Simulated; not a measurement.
All numbers below come from an electronic-structure code, DFT PBEsol, scalar-relativistic, plane waves, PAW. Settings: cutoff 420 eV, Γ-centred meshes no coarser than 0.19 Å⁻¹ for metals and 0.3 Å⁻¹ for insulators (2π included), Gaussian smearing.

These are static lattice energies at zero pressure. The comparison covers the computed candidates alone. The k mesh leaves about 4 meV/atom of noise in metals. No run is spin-polarised.

15 distinct structures were compared, and only named types are asked about.

Q: Which is lower for K, the hcp or the omega structure, and by how much?

A: The hcp structure, by 10 meV/atom. It takes 71.2 Å³/atom against 71.5.

Q: Which is lower for K, the simple cubic or the fcc structure, and by how much?

A: The fcc structure, by 108 meV/atom. It takes 71.2 Å³/atom against 75.6.

Q: Which is lower for K, the samarium (9R) or the simple cubic structure, and by how much?

A: The samarium (9R) structure, by 108 meV/atom. It takes 71.2 Å³/atom against 75.6.

Run times: 28 of the runs behind this (PBEsol cell relaxation) took 1.8 s to 16 min of wall time each (median 55 s), on 1 to 4 threads of various Arm Neoverse and Intel Xeon processors (where recorded). Some hosts were shared with other jobs. The program was a development build.
